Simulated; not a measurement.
The system is EuCd2P2.

```xyz
5
Lattice="4.3397 0.0000 0.0000 -2.1699 3.7583 0.0000 0.0000 0.0000 7.1326" Properties=species:S:1:pos:R:3 pbc="T T T"
Eu    0.0000    0.0000    0.0000
Cd    0.0000    2.5055    4.5535
Cd    2.1699    1.2528    2.5791
P     0.0000    2.5055    1.7620
P     2.1699    1.2528    5.3707
```

The cell is a database's computed one.

```yaml
Program: an electronic-structure code
Task: single point
Functional: PBE
Potentials_or_basis: built-in PAW
Cutoff: "420 eV (not typed: the program's choice for these potentials)"
k_mesh: 7 × 7 × 4
Occupations: fermi-dirac, width 0.05 eV
Spin: collinear spin, ferromagnetic start
Starting_moments: "[7.0, 0.0, 0.0, 0.0, 0.0] μB"
```

On this cell: pressure 0.5 GPa; largest force 0.148 eV/Å; net moment 6.98 μB per cell; site moments Eu +6.77; Cd +0.00; P -0.02 μB; band gap on the k mesh none (metal or under the smearing width).

The same run follows on a disturbed copy (atoms moved at random, drawn with an rms of 0.05 Å):

```xyz
5
Lattice="4.3397 0.0000 0.0000 -2.1699 3.7583 0.0000 0.0000 0.0000 7.1326" Properties=species:S:1:pos:R:3 pbc="T T T"
Eu    0.0311   -0.0590   -0.0065
Cd    0.0016    2.5136    4.5544
Cd    2.1371    1.2679    2.5544
P     0.0453    2.4937    1.7530
P     2.1463    1.2487    5.3968
```

Q: What changes?

A: The energy (extrapolated to zero smearing) moves by +4.4 meV/atom; pressure 0.4 GPa; largest force 0.421 eV/Å; net moment 6.98 μB per cell; site moments Eu +6.76; Cd +0.00; P -0.02 μB; band gap on the k mesh none (metal or under the smearing width).

Forces on the atoms (eV/Å):
```
Eu  -0.065  0.152  0.003
Cd  -0.108 -0.051 -0.007
Cd   0.371 -0.165  0.110
P   -0.381  0.093 -0.090
P    0.183 -0.030 -0.016
```

Stress tensor (GPa, compression positive):
```
 0.81 -0.52  0.22
-0.52  0.61 -0.06
 0.22 -0.06 -0.10
```

Caveats: spin-orbit coupling is left out, which moves the levels of the heavy elements; a cell with one magnetic atom can't hold antiferromagnetic order, which such compounds often take; without U or exact exchange the f levels are misplaced, which can close gaps and shift moments and volumes.

Run times: of two timed runs behind this (PBE single point; inputs of 5 atoms), the shorter needed 19 s of wall time and the longer 1.9 min, on 2 threads of Arm Neoverse V1. Launch command: `dft run input.yaml --threads 2 --pin off --max-ram 5120MiB --backend cpu --events-out ev --progress --plain --runs-dir out`. The hosts were shared, and the program was a development build.
